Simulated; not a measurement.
## How much do the gradients of CO₂ depend on the method?

Cell: a computed structure from the Materials Project (it need not be an observed phase), atoms as given.

Space group P4_12_12 (No. 92); a = 5.0693, c = 7.2320 Å.

| site | Wyckoff | site symmetry | x | y | z |
| --- | --- | --- | --- | --- | --- |
| C | 4a | ..2 | 0.9888 | 0.0112 | 0.7500 |
| O | 8b | 1 | 0.6750 | 0.3476 | 0.4927 |

One atom of each set is listed.

First run. Method: Kohn–Sham DFT, PBE, plane waves and PAW, scalar-relativistic, 420 eV cutoff, Γ-centred 5×5×4 k-points, Fermi–Dirac smearing 0.02 eV.

| site | V_zz (10²¹ V/m²) | η |
| --- | --- | --- |
| C | -2.86 | 0.04 |
| O | 7.49 | 0.08 |

Second run. The same atoms and settings, except that the functional is r2SCAN and the cutoff is 500 eV.

Task: What does the second run give?

Result: 

```csv
site,V_zz,η,change of V_zz
C,-3.48,0.03,-0.62
O,8.06,0.08,+0.57
```

The largest change of V_zz is on C, from -2.86 to -3.48. In per cent, |V_zz| changes by +22 on C, +8 on O (all sites that start above 0.5).

For the first run: The largest force is 0.6 eV/Å, so the atoms aren't at the calculated equilibrium and relaxing them would move these values.
For the second run: At this cell the principal stresses reach 6 GPa in size with r2SCAN, which can matter for small gradients. The largest force is 1.5 eV/Å, so the atoms aren't at the calculated equilibrium and relaxing them would move these values.

Run times: of two timed runs behind this (inputs of 12 atoms), the shorter needed 20 s of wall time and the longer 38 s, on one thread of Arm Neoverse V1. Launch command: `dft run input.yaml --threads 1 --pin off --max-ram 2560MiB --backend cpu --events-out ev --progress --plain --runs-dir out`. The hosts were shared, and the program was a development build.
